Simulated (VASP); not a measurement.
YN: single point with PBE

YN:

```xyz
2
Lattice="-0.1059 2.6205 2.6205 2.5146 0.0000 2.5146 2.5146 2.5146 0.0000" Properties=species:S:1:pos:R:3 pbc="T T T"
Y     0.0175   -0.0175   -0.0175
N     3.6749    3.8688    3.8688
```

The cell comes from a database or a generator and needn't be the stable form of this composition.

The cell isn't the ideal one: strained and moved within a subgroup.

```yaml
Program: VASP 6.6.1
Task: single point
Functional: PBE
Potentials_or_basis: VASP PAW PBE potentials, release 64 (Y_sv, N)
Cutoff: 520 eV
k_mesh: 10 × 10 × 10
Occupations: gaussian, width 0.02 eV
Spin: no spin polarisation
```

```
Pressure               : 12.4 GPa
Largest force          : 1.121 eV/Å
Band gap on the k mesh : 2.26 eV, indirect (least direct gap 2.32 eV)
```

Forces on the atoms (eV/Å):
```
Y   -0.647  0.647  0.647
N    0.647 -0.647 -0.647
```

Stress tensor (GPa, compression positive):
```
12.41  5.03  5.03
 5.03 12.41 -5.03
 5.03 -5.03 12.41
```

Levels at points of the mesh, in eV from the valence-band top:
```tsv
k point	band 6	band 7	band 8	band 9	band 10	band 11
(0.00, 0.00, 0.00)	-1.90	-1.77	-1.77	2.26	5.75	5.75
(0.50, 0.00, 0.00)	-1.88	-1.36	-1.36	5.04	6.11	6.11
(0.00, 0.50, 0.00)	-1.50	-1.30	-1.00	4.32	6.00	6.11
(0.50, 0.50, 0.00)	-2.89	-0.02	0.00	2.39	5.49	7.44
```

It took 2.3 min on 1 thread of Intel(R) Xeon(R) Platinum 8488C (Sapphire Rapids) (shared host), peak memory 0.21 GiB.

Caveat: forces of over 1 eV/Å show positions far from the minimum, so gaps and moduli don't describe the material at rest. A k mesh can miss the band edges.
